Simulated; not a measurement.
# SiO2: the cost of one run

Method: DFT PBEsol, scalar-relativistic, plane waves, PAW.

16 further runs of the same task are left out: 16 set aside as unsound or not needed. Runs told in other sessions of the task aren't counted.

## Step 1: The starting structure

The structure is trigonal, space group P3_121 (No. 152). The conventional cell has a = 4.951 Å, b = 4.951 Å, c = 5.443 Å, α = 90.00°, β = 90.00°, γ = 120.00°. Si (site symmetry 2) is surrounded by 4 O at 1.62 Å. Around O (site symmetry 1) lie 2 Si at 1.62 Å.

As a file:

```cif
data_structure
_symmetry_space_group_name_H-M 'P 1'
_symmetry_Int_Tables_number 1
_cell_length_a 4.9509
_cell_length_b 4.9509
_cell_length_c 5.4430
_cell_angle_alpha 90.000
_cell_angle_beta 90.000
_cell_angle_gamma 120.000
_cell_volume 115.54
loop_
_atom_site_label
_atom_site_type_symbol
_atom_site_fract_x
_atom_site_fract_y
_atom_site_fract_z
_atom_site_occupancy
Si1 Si 0.47057 0.00000 0.33333 1
Si2 Si 0.00000 0.47057 0.66667 1
Si3 Si 0.52943 0.52943 0.00000 1
O1 O 0.41263 0.26664 0.21425 1
O2 O 0.73336 0.14600 0.54758 1
O3 O 0.85400 0.58737 0.88092 1
O4 O 0.26664 0.41263 0.78575 1
O5 O 0.14600 0.73336 0.45242 1
O6 O 0.58737 0.85400 0.11908 1
```

This cell was relaxed beforehand with the same method: volume 12.84 Å³/atom, gap on the mesh 5.72 eV.

## Step 2: The scan

The energy is mapped over volume and the cell's shape.

The axes are (1) volume per atom: 7 values from 11.30 to 14.38 Å³; (2) c/a of the conventional cell: 7 values from 1.015 to 1.191.

Nothing else is relaxed (fractional coordinates fixed). Energies count from the relaxed crystal. Points are written as (first, second).

## Step 3: Point (11.30 Å³, 1.070)

The input, input.yaml:

```yaml
crystal:
  lattice:
    - [4.7867744988, 0.0, 0.0]
    - [-2.3933872494, 4.1454683182, 0.0]
    - [0.0, 0.0, 5.1237634235]
  atoms:
    - { symbol: Si, position: [0.4705729289, 0.0, 0.3333333333] }
    - { symbol: Si, position: [0.0, 0.4705729289, 0.6666666667] }
    - { symbol: Si, position: [0.5294270711, 0.5294270711, 0.0] }
    - { symbol: O, position: [0.4126348346, 0.2666388283, 0.2142498562] }
    - { symbol: O, position: [0.7333611717, 0.1459960063, 0.5475831895] }
    - { symbol: O, position: [0.8540039937, 0.5873651654, 0.8809165228] }
    - { symbol: O, position: [0.2666388283, 0.4126348346, 0.7857501438] }
    - { symbol: O, position: [0.1459960063, 0.7333611717, 0.4524168105] }
    - { symbol: O, position: [0.5873651654, 0.8540039937, 0.1190834772] }
basis:
  ecutwfc: 520.0
kpoints:
  mp_grid: { grid: [6, 6, 6] }
hamiltonian:
  xc: pbesol
  pseudopotentials: { kind: paw, paw: { folder: soft_1 } }
scf:
  occupations: { method: gaussian, width: 0.05 }
output:
  forces: true
  stress: true
  eigenvalues: true
```

Started as:

```bash
> dft run input.yaml --threads 2 --pin off --max-ram 4096MiB --backend cpu --events-out ev --progress --plain --runs-dir out
```

What time and memory should one allow on 2 threads of Arm Neoverse N1, shared host?

About 14 s, with a peak of 0.39 GiB.
